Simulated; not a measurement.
# An input for SnO2

```yaml
crystal:
  lattice:
    - [4.738, 0.0, 0.0]
    - [0.0, 4.738, 0.0]
    - [0.0, 0.0, 3.1865]
  atoms:
    - { symbol: Sn, position: [0.0, 0.0, 0.0] }
    - { symbol: Sn, position: [0.5, 0.5, 0.5] }
    - { symbol: O, position: [0.3053989362, 0.3053989362, 0.0] }
    - { symbol: O, position: [0.1946010638, 0.8053989362, 0.5] }
    - { symbol: O, position: [0.6946010638, 0.6946010638, 0.0] }
    - { symbol: O, position: [0.8053989362, 0.1946010638, 0.5] }
kpoints:
  mp_grid: { grid: [4, 4, 6] }
scf:
  occupations: { method: fermi_dirac, width: 0.02 }
  max_iter: 60
hamiltonian:
  xc: pbe
  pseudopotentials: { kind: paw, frozen_core: stored }
output:
  forces: true
  stress: true
  populations: true
  efg: { quadrupole_moments_barn: { Sn: -0.132, O: -0.02558 } }
ecutwfc: 60
```

The quadrupole moment typed for Sn is that of the 23.9 keV Mössbauer state of ¹¹⁹Sn; the ground state has I = 1/2 and no quadrupole moment.

```sh
dft run input.yaml --threads 1 --pin off --max-ram 3072MiB --backend cpu --events-out ev --progress --plain --runs-dir out
```

Q: What happens when this input is run?

A: The program refused the input. The input holds a keyword of another program. The program says:

```
Error: YAML parse error: error: line 26 column 1: unknown field `ecutwfc`, expected one of crystal, accuracy, basis, kpoints, hamiltonian, magnetization, projection, total_charge, correlation, batch, efield, external_charges, scf, relax, neb, saddle, md, ramp, phonons, dielectric, real_time, elastic, magnetic_configurations, gw, evaluate, workflow, output, checkpoint, execution
  --> <input>:26:1
   |
24 |   populations: true
25 |   efg: { quadrupole_moments_barn: { Sn: -0.132, O: -0.02558 } }
26 | ecutwfc: 60
   | ^ unknown field `ecutwfc`, expected one of crystal, accuracy, basis, kpoints, hamiltonian, magnetization, projection, total_charge, correlation, batch, efield, external_charges, scf, relax, neb, saddle, md, ramp, phonons, dielectric, real_time, elastic, magnetic_configurations, gw, evaluate, workflow, output, checkpoint, execution
```

Against a sound input the change was `ecutwfc`: not typed → 60; `scf.max_iter`: not typed → 60.

With the sound settings the run converges and gives V_zz (10²¹ V/m²) Sn 5.20 (η 0.66), O -10.87 (η 0.15). These hold for the positions as typed, which a relaxation reached. At this cell the PBE pressure is 11 GPa, so with PBE the cell would grow if it were relaxed. The entry's cell may itself be off. Without spin–orbit coupling (the program notes it for Sn) the gradients can shift by some per cent, and by up to a factor of two, as the program warns.
